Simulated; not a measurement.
Polymorphs of Na

These are results of DFT PBEsol, scalar-relativistic, plane waves, PAW, not measurements. Settings: cutoff 420 eV, Γ-centred meshes no coarser than 0.19 Å⁻¹ for metals and 0.3 Å⁻¹ for insulators (2π included), Gaussian smearing.

These are static lattice energies at zero pressure. Only the structures computed here compete, so a lower one can exist. The k mesh leaves about 4 meV/atom of noise in metals. No run is spin-polarised.

| # | started from | space group | atoms | V (Å³/atom) | ΔE (meV/atom) | gap on mesh (eV) |
| --- | --- | --- | --- | --- | --- | --- |
| 1 | database cell | P6_3/mmc (No. 194) | 2 | 36.4 | 0 | 0.00 |
| 2 | fcc type | Fm-3m (No. 225) | 1 | 36.1 | 1 | 0.00 |
| 3 | database cell | I4/mmm (No. 139) | 1 | 36.4 | 2 | 0.00 |
| 4 | database cell | Im-3m (No. 229) | 1 | 36.2 | 2 | 0.00 |
| 5 | samarium (9R) type | R-3m (No. 166) | 3 | 36.4 | 3 | 0.00 |
| 6 | database cell | P6_3/mmc (No. 194) | 4 | 36.3 | 3 | 0.00 |
| 7 | omega type | P6/mmm (No. 191) | 3 | 36.5 | 12 | 0.00 |
| 8 | database cell | Pm-3n (No. 223) | 8 | 36.6 | 18 | 0.00 |
| 9 | alpha-gallium type, changed | Fmmm (No. 69) | 2 | 37.2 | 39 | 0.00 |
| 10 | database cell | Pnma (No. 62) | 8 | 37.6 | 43 | 0.00 |
| 11 | simple hexagonal type | P6/mmm (No. 191) | 1 | 37.5 | 70 | 0.00 |
| 12 | beta-tin type | I4_1/amd (No. 141) | 2 | 37.6 | 77 | 0.00 |
| 13 | simple cubic type | Pm-3m (No. 221) | 1 | 38.7 | 124 | 0.00 |
| 14 | alpha-boron type, changed | R-3m (No. 166) | 12 | 41.4 | 128 | 0.00 |
| 15 | diamond type | Fd-3m (No. 227) | 2 | 52.4 | 356 | 0.00 |

The first two are tied within the noise. The first: Space group P6_3/mmc (No. 194), hexagonal, a = 3.727 Å, c = 6.043 Å. Na is coordinated by 12 Na at 3.71–3.73 Å.

```cif
data_structure
_symmetry_space_group_name_H-M 'P6_3/mmc'
_symmetry_Int_Tables_number 194
_cell_length_a 3.7272
_cell_length_b 3.7272
_cell_length_c 6.0430
_cell_angle_alpha 90.000
_cell_angle_beta 90.000
_cell_angle_gamma 120.000
_cell_volume 72.70
loop_
_atom_site_label
_atom_site_type_symbol
_atom_site_symmetry_multiplicity
_atom_site_Wyckoff_symbol
_atom_site_fract_x
_atom_site_fract_y
_atom_site_fract_z
_atom_site_occupancy
Na1 Na 2 d 0.33333 0.66667 0.75000 1
```

The second: Space group Fm-3m (No. 225), cubic, a = 5.248 Å. Na has 12 Na at 3.71 Å.

Cost: 29 of the runs behind this (PBEsol cell relaxation) took 2.8 s to 4.8 min of wall time each (median 37 s), on 1 to 4 threads of various Intel Xeon processors (where recorded). Some hosts were shared with other jobs. The program was a development build.
